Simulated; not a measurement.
**The polar optical mode of CsH at 21 GPa, worked through**

Theory: DFT PBE, scalar-relativistic, plane waves, PAW. Settings: 420 eV plane-wave cutoff, Γ-centred 6×6×6 mesh, fixed occupations. No spin polarisation. Phonons by linear response, acoustic sum rule imposed.

The cell, relaxed at 21 GPa:
```cif
data_structure
_symmetry_space_group_name_H-M 'Pm-3m'
_symmetry_Int_Tables_number 221
_cell_length_a 3.2341
_cell_length_b 3.2341
_cell_length_c 3.2341
_cell_angle_alpha 90.000
_cell_angle_beta 90.000
_cell_angle_gamma 90.000
_cell_volume 33.83
loop_
_atom_site_label
_atom_site_type_symbol
_atom_site_symmetry_multiplicity
_atom_site_Wyckoff_symbol
_atom_site_fract_x
_atom_site_fract_y
_atom_site_fract_z
_atom_site_occupancy
Cs1 Cs 1 a 0.00000 0.00000 0.00000 1
H1 H 1 b 0.50000 0.50000 0.50000 1
```

Spin–orbit coupling is left out, which matters for heavy elements. Other phases may be more stable at this pressure. The run warned that the force constants aren't converged on this k mesh, so the frequencies and all that is formed from them are rough.

Linear response gives ν_TO = 754.5 cm⁻¹, Born charges ±1.209 e (positive on Cs) and ε∞ = 5.236. The primitive cell holds 33.828 Å³, and the masses are 132.905 and 1.008 amu.

Question: Find ν_LO and the static dielectric constant.

Answer: The long-wave field adds a restoring force: ω_LO² − ω_TO² = Z*²e²/(ε_vac ε∞ μV). In these units ν_LO² − ν_TO² = 4.92064×10⁷ Z*²/(μ V ε∞) cm⁻², with μ = m₁m₂/(m₁ + m₂) = 1.000 amu: 405917 cm⁻². So ν_LO = √(754.5² + 405917) = 987.5 cm⁻¹, and the run gives 987.5. Lyddane–Sachs–Teller then gives ε0 = ε∞ (ν_LO/ν_TO)² = 8.97, against 8.97 in the run (it forms both from the same three quantities, so the match checks the arithmetic only). Between ν_TO and ν_LO the dielectric function is negative and an undamped crystal reflects fully: a reststrahlen band from 10.1 to 13.3 μm.

Question: What do the Clausius–Mossotti polarisability and the Szigeti charge come to?

Answer: With the Lorentz local field, α = (3V/4π)(ε∞ − 1)/(ε∞ + 2) = 4.73 Å³ for the pair, and e_S = 3Z*/(ε∞ + 2) = 0.50 e. The Born charge includes the electrons' response to the dipole's own local field, and e_S takes that enhancement out. The Lorentz field assumes point-like polarisable ions, a poor picture once ε∞ is this large, since the electron clouds then overlap or are shared, so both numbers are formal here.

Question: How strongly does a slow electron couple to the LO mode?

Answer: For one isotropic parabolic band, Fröhlich's constant is α_F = (1/ε∞ − 1/ε0) √(m* Ry/ħω_LO), with Ry = 13.606 eV, ħω_LO = 122.4 meV and m* in free-electron masses: α_F = 0.0795 × 10.54 × √m* = 0.84 √m*. The band mass isn't part of this run; for m* = 0.1, 0.3 and 1 it gives 0.27, 0.46, 0.84. In weak coupling the polaron lies α_F ħω_LO below the band edge (56 meV at m* = 0.3) with a mass m*(1 + α_F/6); past α_F of about 5 or 6 that expansion fails. A semilocal functional's ε∞ tends to be too large, which taken alone lowers α_F.

This CsCl-type form isn't the usual stable structure of the compound at low pressure.

Time and hardware: the PBE phonon run behind this took 11 s of wall time on one thread (processor not recorded). The program was a development build.
